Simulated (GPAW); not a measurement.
Runs of GPAW 26.7.0 on CrBr2. It takes space group C2/m (No. 12, monoclinic). The conventional cell has a = 7.489 Å, b = 3.662 Å, c = 6.507 Å, α = 90.00°, β = 96.41°, γ = 90.00°. Br (site symmetry m) is surrounded by 2 Cr at 2.55 Å. Cr (site symmetry 2/m) is surrounded by 4 Br at 2.55 Å. The cell is a database's computed one.

```tsv
task	level	potentials or basis	smearing	maxiter	convergence	response ecut	response k mesh	response bands	gap on the mesh (eV)	pressure (GPa)	moment (μB)	largest force (eV/Å)
single point	PBEsol	PAW data sets generated in the run's folder for this functional, pw	fermi-dirac 0.05 eV	120	default	-	-	-	0.41	-2.3	4.00	(a)
dielectric tensor	LDA	the program's PAW data sets (release 1.2.1) made for this functional, pw	fermi-dirac 0.001 eV	150	-	80 eV	9 × 9 × 5	40	0.29	-	4.00	-
single point	LDA	the program's PAW data sets (release 1.2.1) made for this functional, pw	fermi-dirac 0.05 eV	120	default	-	-	-	0.29	-4.2	4.00	0.56
dielectric tensor	PBEsol	PAW data sets generated in the run's folder for this functional, pw	fermi-dirac 0.001 eV	150	-	80 eV	9 × 9 × 5	40	0.41	-	4.00	-
```

Alike in all rows: spin collinear, ferromagnetic start; cell as given; k mesh 7 × 7 × 4; cutoff (eV) 450.

Problem. Fill in the values left out.

Solution. (a) 0.34.

Caveats: an odd mesh through Γ misses points on the zone boundary, where band edges often lie; the cutoff is short for stress and forces, so pressures can be off by a GPa or more (some runs); this functional lacks dispersion, which binds the layers, so the pressure and a relaxed spacing across them are unreliable (some runs); the gap is small at this level, which inflates the dielectric constant (some runs); the long-wavelength limit can be off by several per cent where d states take part (some runs).

A k mesh can miss the band edges, and the runs leave out spin-orbit coupling on Br.

Run times: 4 timed runs behind this (inputs of 3 atoms) took 1.7 to 25 min of wall time each, on one thread of Arm Neoverse V1. For example: PBEsol single point, 1.7 min; LDA single point, 2.1 min. This isn't a like-for-like benchmark. The hosts were shared with other jobs.
